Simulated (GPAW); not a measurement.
The system is MnH2O2 (Pyrochroite).

```
Mn O H
1.0
     3.25000    0.00000    0.00000
    -1.62500    2.81458    0.00000
     0.00000    0.00000    4.48000
Mn O H
1 2 2
Direct
  0.00000 0.00000 0.00000
  0.66667 0.33333 0.77400
  0.33333 0.66667 0.22600
  0.66667 0.33333 0.55400
  0.33333 0.66667 0.44600
```

Base run:

```yaml
Program: GPAW 26.7.0
Functional: PBE
Potentials_or_basis: GPAW PAW data sets (gpaw-data 1.2.1)
Cutoff: 800 eV
Basis: pw
k_mesh: 9 × 9 × 6
Occupations: fermi-dirac, width 0.05 eV
Spin: collinear spin, ferromagnetic start
Starting_moments: "[4.0, 0.0, 0.0, 0.0, 0.0] μB"
```

Its results: band gap on the k mesh 0.17 eV, indirect (least direct gap 0.35 eV); pressure 12.5 GPa; net moment 5.00 μB per cell; site moments Mn +4.38; O +0.09; H +0.01 μB; largest force 1.333 eV/Å.

Task: The run is repeated on the same cell with these changes: functional from PBE to r2SCAN; k mesh from 9 × 9 × 6 to 6 × 6 × 4. What comes out?

Result: Band gap on the k mesh 0.77 eV, indirect (least direct gap 0.95 eV); pressure 9.4 GPa; net moment 5.00 μB per cell; site moments Mn +4.45; O +0.09; H +0.01 μB; largest force 1.799 eV/Å.

Several settings changed at once, so the effect can't be laid on one alone.

Caveats: a cell with one magnetic atom can't hold antiferromagnetic order, which such compounds often take; an odd mesh through Γ misses points on the zone boundary, where band edges often lie (some runs); forces of over 1 eV/Å show positions far from the minimum, so gaps and moduli don't describe the material at rest (some runs); the PAW data sets were made with another functional, which shifts forces and pressure a little (some runs).

Wall-clock times with 5 atoms in the input: PBE single point, 2.7 min; r2SCAN band structure, 7.9 min. They ran on one thread of Arm Neoverse V2. The times give a sense of scale, and aren't a controlled comparison. The hosts were shared with other jobs.
